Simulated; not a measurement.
Crystal: Yb.

```
CELL_PARAMETERS angstrom
0.00000 2.74310 2.74310
2.74310 0.00000 2.74310
2.74310 2.74310 0.00000
ATOMIC_POSITIONS crystal
Yb 0.00000 0.00000 0.00000
```

Base run:

* Program: an electronic-structure code
* Functional: PBEsol
* Potentials or basis: all-electron LAPW, scalar-relativistic
* Cutoff: 171 eV
* Density cutoff: 684 eV
* Basis error allowed: 0.001 eV/atom
* k mesh: 8 × 8 × 8
* Occupations: fermi-dirac, width 0.05 eV
* Spin: collinear spin, ferromagnetic start
* Starting moments: [1.0] μB

Its results: pressure -3.3 GPa; net moment 0.00 μB per cell.

After a change of settings the same cell gave: pressure -2.5 GPa; net moment 0.00 μB per cell. Which change was it?
A. hubbard terms from none to Yb f U = 2 eV
B. potentials or basis from all-electron LAPW, scalar-relativistic to all-electron LAPW, non-relativistic
C. occupations from fermi-dirac, width 0.05 eV to gaussian, width 0.1 eV
D. hubbard terms from none to Yb f U = 6 eV

A.

Caveats: an open f shell can end in a state above the lowest; the magnetic state may not be the lowest (some runs); U is the effective U less J, on atomic orbitals that reach past the spheres (some runs).

Not every run made on this cell is shown here.

Timing: 14 timed runs behind this took 4.5 to 82 s of wall time each (median 17 s), on 2 threads of various AMD EPYC, Arm Neoverse and Intel Xeon processors. Of these: PBE band structure, 4.8 s; PBEsol single point, 11 s; PBEsol band structure (4 runs), 4.5 to 21 s each. Each time covers all that its run computed. The hosts were shared, so the times are rough. The program was a development build.
